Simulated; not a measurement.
Bulk crystal (InP₃) after relaxation:

```cif
data_structure
_symmetry_space_group_name_H-M 'R-3m:H'
_symmetry_Int_Tables_number 166
_cell_length_a 7.4300
_cell_length_b 7.4300
_cell_length_c 9.8381
_cell_angle_alpha 90.000
_cell_angle_beta 90.000
_cell_angle_gamma 120.000
_cell_volume 470.35
loop_
_atom_site_label
_atom_site_type_symbol
_atom_site_symmetry_multiplicity
_atom_site_Wyckoff_symbol
_atom_site_fract_x
_atom_site_fract_y
_atom_site_fract_z
_atom_site_occupancy
In1 In 6 c 0.33333 0.66667 0.93995 1
P1 P 18 h 0.51784 0.48216 0.27687 1
```

Miller indices refer to the conventional cell of R-3m (No. 166), a = 7.430 Å, b = 7.430 Å, c = 9.838 Å, α = 90.00°, β = 90.00°, γ = 120.00°.

All numbers below come from DFT PBEsol, scalar-relativistic, plane waves, PAW. Cutoff 420 eV, Gaussian smearing of 0.10 eV, no spin polarisation. A dipole correction acts along the normal.

The slab isn't stoichiometric, so its surface energy depends on the chemical potentials; it is given with the excess atoms taken from the element's standard state, a limit at which the compound may itself be unstable, so the figure can be too low.

A relaxed slab with low-index faces, about a nanometre thick, has these properties:

```
Surface energy with the excess atoms taken from the elements : 0.93 J/m²
Work function                                                : 4.47 eV
```

(1) Which low-index plane was cut, and which atoms end it?

Answers

(1) The (110) plane, with InP in the top plane and InP in the bottom one as cut, before relaxation. The planes from bottom to top: In2P2, P2, P2, In2P2, P2, P2, In2P2.

Timing: 6 of the runs behind this took 5.8 s to 13 min of wall time each (median 47 s), on 1 to 2 threads of various AMD EPYC, Arm Neoverse and Intel Xeon processors (where recorded). For example: PBEsol cell relaxation (8 atoms), 23 s on 2 threads; PBEsol single point (2 runs, 8 to 20 atoms), 52 s to 2.7 min each on 2 threads; PBEsol relaxation (20 atoms), 13 min on 2 threads. This isn't a like-for-like benchmark. Some hosts were shared, so the times are rough. The program was a development build.
